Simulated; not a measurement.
TaP:

```
Ta P
1.0
    -1.66250    1.66250    5.70070
     1.66250   -1.66250    5.70070
     1.66250    1.66250   -5.70070
Ta P
2 2
Cartesian
  0.0000 0.0000 8.5463
  1.6625 0.0000 5.6960
  0.0000 0.0000 1.8974
  0.0000 1.6625 4.7477
```

The cell is a database's computed one.

* Program: an electronic-structure code
* Task: relaxation of cell and atoms
* Functional: LDA
* Potentials or basis: built-in PAW
* Cutoff: 420 eV (not typed: the program's choice for these potentials)
* k mesh: 11 × 11 × 11
* Occupations: fermi-dirac, width 0.05 eV
* Spin: no spin polarisation

At the start: volume 15.76 Å³/atom.

**Question.** Where does the relaxation end?

**Answer.** It ends after 7 steps and the volume is 15.17 Å³/atom (-3.7 %); space group I4_1md (No. 109, to 0.05 Å).

The path:
| step | energy change (eV) | largest force (eV/Å) | volume (Å³) |
| --- | --- | --- | --- |
| 1 | 0.0000 | 0.0115 | 63.02 |
| 2 | -0.0245 | 0.0219 | 58.99 |
| 3 | -0.0602 | 0.0033 | 60.78 |
| 4 | -0.0604 | 0.0068 | 60.69 |
| 5 | -0.0598 | 0.0067 | 60.69 |
| 6 | -0.0598 | 0.0032 | 60.68 |
| 7 | -0.0598 | 0.0032 | 60.68 |

Final structure:
```
CELL_PARAMETERS angstrom
-1.64553 1.64553 5.60238
1.64553 -1.64553 5.60238
1.64553 1.64553 -5.60238
ATOMIC_POSITIONS crystal
Ta 0.74931 0.74931 0.00000
Ta 0.49931 0.99931 0.50000
P 0.16669 0.16669 0.00000
P 0.91669 0.41669 0.50000
```

Caveat: the plane-wave basis is chosen anew once the cell has moved, so the energies of steps on either side of that aren't comparable; the PAW data sets come from PBE, with cores solved anew for the run's functional, which leaves a small shift of forces and pressure.

Cost: a run of the LDA cell relaxation behind this (4 atoms in its input) took 1.8 min of wall time on one thread of Intel Xeon at 2.3 GHz, with a peak memory of 0.52 GiB. The command was `dft run input.yaml --threads 1 --pin off --max-ram 3584MiB --backend cpu --events-out ev --progress --plain --runs-dir out`. The host was shared, and the program was a development build.
